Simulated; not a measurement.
**MnBr2 (P-3m1): which electronic and magnetic state is lowest**

One table from this session's results is given with a row withheld; the runs are named, their logs left out.

The COD entry's cell or inner coordinates are ideal or old and differ from later refinements, so a difference from it is no clean test against experiment.

Method: DFT PBE, scalar-relativistic, plane waves, PAW.

2 further runs of the same task are left out: 2 set aside as unsound or not needed.

### The system as given

The structure is trigonal, space group P-3m1 (No. 164). The conventional cell has a = 3.821 Å, b = 3.821 Å, c = 6.187 Å, α = 90.00°, β = 90.00°, γ = 120.00°. Mn (site symmetry -3m) is surrounded by 6 Br at 2.68 Å. Around Br (site symmetry 3m) lie 3 Mn at 2.68 Å.

Coordinates:

```
CELL_PARAMETERS angstrom
3.82100 0.00000 0.00000
-1.91050 3.30908 0.00000
0.00000 0.00000 6.18676
ATOMIC_POSITIONS crystal
Mn 0.00000 0.00000 0.00000
Br 0.33333 0.66667 0.24478
Br 0.66667 0.33333 0.75522
```

Origin of the cell: volume kept, shape and atoms relaxed. At PBE, an earlier run found 1.94 GPa for this cell of 26.075 Å³/atom (10×10×6 mesh), gap on the mesh 1.39 eV, moments in the atoms' spheres Mn 4.41; Br 0.11 μB.

Set-up of the first run:

The input, input.yaml:

```yaml
crystal:
  lattice:
    - [3.8210018739, 0.0, 0.0]
    - [-1.9105009369, 3.3090846907, 0.0]
    - [0.0, 0.0, 6.186759227]
  atoms:
    - { symbol: Mn, position: [0.0, 0.0, 0.0] }
    - { symbol: Br, position: [0.3333333333, 0.6666666667, 0.2447770219] }
    - { symbol: Br, position: [0.6666666667, 0.3333333333, 0.7552229781] }
basis:
  ecutwfc: 420
  ecutrho_ratio: 4
kpoints:
  mp_grid: { grid: [10, 10, 6] }
hamiltonian:
  xc: pbe
scf:
  occupations: { method: gaussian, width: 0.05 }
output:
  forces: true
  stress: true
  eigenvalues: true
```

Command:

```
$ dft run input.yaml --threads 4 --pin off --max-ram 9216MiB --backend cpu --events-out ev --progress --plain --runs-dir out
```

Steps of the session up to this table: No spin polarisation; Antiferromagnetic, doubled cell, propagation vector (0, 0, 1/2); Antiferromagnetic, doubled cell, propagation vector (0, 1/2, 0); Antiferromagnetic, doubled cell, propagation vector (0, 1/2, 1/2); Small parallel starting moments.

One table of the session follows, with a row left open; its other results are not shown here.

```
                                                            start  from the base state (meV/atom)  gap (eV)  pressure (GPa)
                                                    ferromagnetic                             0.0      1.39            1.94
                                             no spin polarisation                           854.1     metal           -8.06
  antiferromagnetic, doubled cell, propagation vector (0, 0, 1/2)                            -1.4      1.45            1.88
  antiferromagnetic, doubled cell, propagation vector (0, 1/2, 0)                               ?         ?               ?
antiferromagnetic, doubled cell, propagation vector (0, 1/2, 1/2)                            -6.7      1.67            1.64
                                  small parallel starting moments                             0.0      1.39            1.94
```

Estimate the missing values for antiferromagnetic, doubled cell, propagation vector (0, 1/2, 0).

As computed: from the base state (meV/atom): -7.0; gap (eV): 1.71; pressure (GPa): 1.63. In the column «from the base state (meV/atom)» it is the lowest.

Propagation vectors are in units of the typed cell's reciprocal vectors.

Caveats from the session: Only a few orders and starts were tried, so a lower state isn't excluded. Warnings in the runs' records: stability check not made.

Wall time of the runs, where recorded: PBE single point (5 runs, 3 to 6 atoms), 0.92 to 24 s each; PBE fixed-volume relaxation (3 atoms), 6.9 s. They ran on 4 threads of Intel Xeon 6975P-C (Granite Rapids). This isn't a like-for-like benchmark. The hosts were shared, so the times are rough. The program was a development build.
